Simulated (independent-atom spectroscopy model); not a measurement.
Data sheet for HgSO₄ from an independent-atom model

Density 6.521 g/cm³ (from a cell in the Crystallography Open Database); formula mass 297 g/mol; mass fractions Hg 67.6 %, S 10.8 %, O 21.6 %.

**Ion backscattering.** Calculated for a thin film: kinematic factor at the mean atomic weight, Rutherford cross section in the laboratory frame with L'Ecuyer screening, area = atoms × cross section. Energy loss, isotope splitting and nuclear resonances are left out, resolution is ideal, and atoms about as light as the ion give no peak.

Conditions: 3 MeV ⁷Li ions, scattering angle 165°.

| energy (keV) | assignment | relative intensity | kinematic factor | cross section (b/sr) |
| --- | --- | --- | --- | --- |
| 471 | O | 2.7 | 0.1570 | 0.0567 |
| 1251 | S | 3.7 | 0.4169 | 0.312 |
| 2614 | Hg | 100.0 | 0.8715 | 8.41 |

**Neutron scattering length density.** Computed from tabulated neutron scattering lengths and cross sections; absorption goes as the wavelength, and magnetic scattering is left out.

Wavelength 2.5 Å.

| Item | Value |
| --- | --- |
| Scattering length density | 5.12 × 10⁻⁶ Å⁻² |
| Absorption coefficient | 6.86 cm⁻¹ |
| Incoherent coefficient | 0.0875 cm⁻¹ |
| N × coherent cross section (no crystal structure) | 0.505 cm⁻¹ |
| 1/e length, absorption and incoherent | 1.44 mm |
| X-ray scattering length density at Cu Kα (rₑNΣf₁, Henke) | 46.5 × 10⁻⁶ Å⁻² |
